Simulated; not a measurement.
**Two runs on ThAs**

The cell is COD entry 9008741, as deposited and not checked against the literature; nothing was relaxed. The listed cell was then made from it by scaling, straining or moving an atom.

First run: DFT, PBE, PAW with the program's default frozen-core files, scalar-relativistic.

```yaml
crystal:
  lattice:
    - [0.0, 2.9255626535, 2.9255626535]
    - [2.9255626535, 0.0, 2.9255626535]
    - [2.9255626535, 2.9255626535, 0.0]
  atoms:
    - { symbol: Th, position: [0.0, 0.0, 0.0] }
    - { symbol: As, position: [0.5, 0.5, 0.5] }
kpoints:
  mp_grid: { grid: [11, 11, 11] }
scf:
  occupations: { method: fermi_dirac, width: 0.08 }
hamiltonian:
  xc: pbe
  pseudopotentials: { kind: paw }
output:
  forces: true
  stress: true
  eigenvalues: true
  efg: { contact_densities: true }
```

Result: converged; pressure 9.66 GPa; 6 SCF iterations.

No spin–orbit coupling, which matters for the heavy atoms here.

A second input differs as follows:

```diff
@@ -11,4 +11,5 @@
 scf:
   occupations: { method: fermi_dirac, width: 0.08 }
+  max_iter: 60
 hamiltonian:
   xc: pbe
@@ -19,3 +20,6 @@
   eigenvalues: true
   efg: { contact_densities: true }
+magnetization:
+  spin_polarized: true
+  initial_magnetization: 7
```

Q: Does the change harm the result?

A: Not here: the run converged; energy at zero smearing 0.0 meV/atom from the first run; pressure 9.66 GPa; moment 0.00 μB; 12 SCF iterations, so the odd setting did no harm in this case.

Cost: of two timed runs behind this (inputs of 2 atoms), the shorter took 2.9 s of wall time and the longer 6.3 s, on one thread of AMD EPYC 9R45 (Zen 5). Launch command: `dft run input.yaml --threads 1 --pin off --max-ram 2048MiB --backend cpu --events-out ev --progress --plain --runs-dir out`. The hosts were shared, and the program was a development build.
